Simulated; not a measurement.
What does this script print? It uses an electronic-structure code through its Python package.

Contents of `sns.extxyz`:
```text
4
Lattice="4.08662758 0.0 0.0 0.0006362 4.08916105 0.0 0.12547761 1.53734832 10.84712498" Properties=species:S:1:pos:R:3 pbc="T T T"
Sn    1.09923442    1.80421235    3.96594558
Sn    3.11350697    3.82229703    6.88117940
S     1.08450534    1.79134712    6.51241805
S     3.12823604    3.83516226    4.33470693
```

Script `mass_sns.py`:
```python
import logging
import sys
import warnings

import dft as az
import numpy as np

logging.basicConfig(stream=sys.stdout, format="%(levelname)s %(message)s")
log = logging.getLogger("calc")
log.setLevel(logging.INFO)

warnings.simplefilter("ignore", az.DeckWarning)

xtal = az.Crystal.from_extxyz("sns.extxyz")

calculation = xtal.calculation()
calculation = calculation.functional("lda").basis(510)
calculation = calculation.kpoints(6, 6, 2)
calculation = calculation.occupations("fixed")
out = calculation.band_table().run(threads=1)
data = out.report
levels = np.array(data["eigenvalues_ev"])
filled = round(data["n_electrons"] / 2)
edges = {"top filled band": (filled - 1, levels[:, filled - 1].argmax()), "lowest empty band": (filled, levels[:, filled].argmin())}
gap = levels[:, filled].min() - levels[:, filled - 1].max()
log.info(f"gap on the mesh {gap:.3f} eV")
if gap <= 0.05:
    log.info("no gap: band-edge masses have no meaning here")
    edges = {}
reciprocal = 2 * np.pi * np.linalg.inv(out.lattice.cell_ang).T
step = 0.01  # 1/A

pairs = [(0, 1), (0, 2), (1, 2)]
moves = [sign * axis for axis in np.eye(3) for sign in (-1, 1)]
moves += [s1 * np.eye(3)[i] + s2 * np.eye(3)[j] for i, j in pairs for s1 in (1, -1) for s2 in (1, -1)]
for name, (band, index) in edges.items():
    together = int(np.sum(np.abs(levels[index] - levels[index, band]) < 2e-3))
    print(name, "at k =", np.round(data["kpoints_frac"][index], 4), f"E = {levels[index, band]:.4f} eV, degeneracy {together}")
    centre = np.array(data["kpoints_frac"][index]) @ reciprocal
    points = [centre] + [centre + step * move for move in moves]
    table = calculation.band_structure(points, intervals=1, cartesian=True).run(threads=1).band_structure().channels[0].eigenvalues_ev
    if together > 1:
        level = np.flatnonzero(np.abs(levels[index] - levels[index, band]) < 2e-3)
        along = (table[1, level] + table[2, level] - 2 * table[0, level]) / step ** 2
        print("  degenerate level, no single mass tensor; masses of its branches along x:", np.round(7.61996 / along, 3), "m_e")
        continue
    e = table[:, band]
    hessian = np.diag((e[1:7:2] + e[2:7:2] - 2 * e[0]) / step ** 2)
    for (i, j), (pp, pm, mp, mm) in zip(pairs, e[7:].reshape(3, 4)):
        hessian[i, j] = hessian[j, i] = (pp - pm - mp + mm) / (4 * step ** 2)
    curvatures, axes = np.linalg.eigh(hessian)
    slope = (e[2:7:2] - e[1:7:2]) / (2 * step)
    print("  slope (eV A):", np.round(slope, 3) + 0.0, "" if np.abs(slope).max() < 0.05 else "- no extremum here, so these are local curvatures and no band-edge masses")
    for curvature, axis in zip(curvatures, axes.T):
        print(f"  principal mass {7.61996 / curvature:8.3f} m_e along", np.round(axis, 2) + 0.0)
```

Running `python mass_sns.py` prints:
```text
INFO gap on the mesh 1.443 eV
top filled band at k = [0. 0. 0.] E = 1.8621 eV, degeneracy 1
  slope (eV A): [0. 0. 0.]
  principal mass   -1.087 m_e along [ 0.08 -1.    0.  ]
  principal mass   -1.091 m_e along [-1.   -0.08  0.  ]
  principal mass  -26.025 m_e along [0. 0. 1.]
lowest empty band at k = [ 0.   0.  -0.5] E = 3.3050 eV, degeneracy 1
  slope (eV A): [0. 0. 0.]
  principal mass    1.001 m_e along [0. 0. 1.]
  principal mass    0.893 m_e along [1.   0.02 0.  ]
  principal mass    0.892 m_e along [-0.02  1.    0.  ]
```

What to keep in mind:
- Absolute energies stand on the zero of these potentials, so only differences at equal settings mean something. A total without «per atom» is that of the cell as typed.
- Semilocal gaps usually lie well under measured ones.
- The computed bands are complete only to about 2.6 eV above the Fermi level.
- The structure comes from a database of computed cells and needn't be a stable or known phase.
- Levels are Kohn-Sham eigenvalues on this mesh, without spin-orbit coupling.
- The masses are finite-difference curvatures at extrema found on a coarse mesh, which needn't be the true band edges; a step that is long against the gap makes them too heavy. Negative values are curvatures of valence bands (the hole mass is their size). Spin-orbit coupling is left out, and light masses scale with the Kohn-Sham gap.
- It ran for 45 s on 1 thread of Arm Neoverse V1 (shared host), peak memory 0.56 GiB.
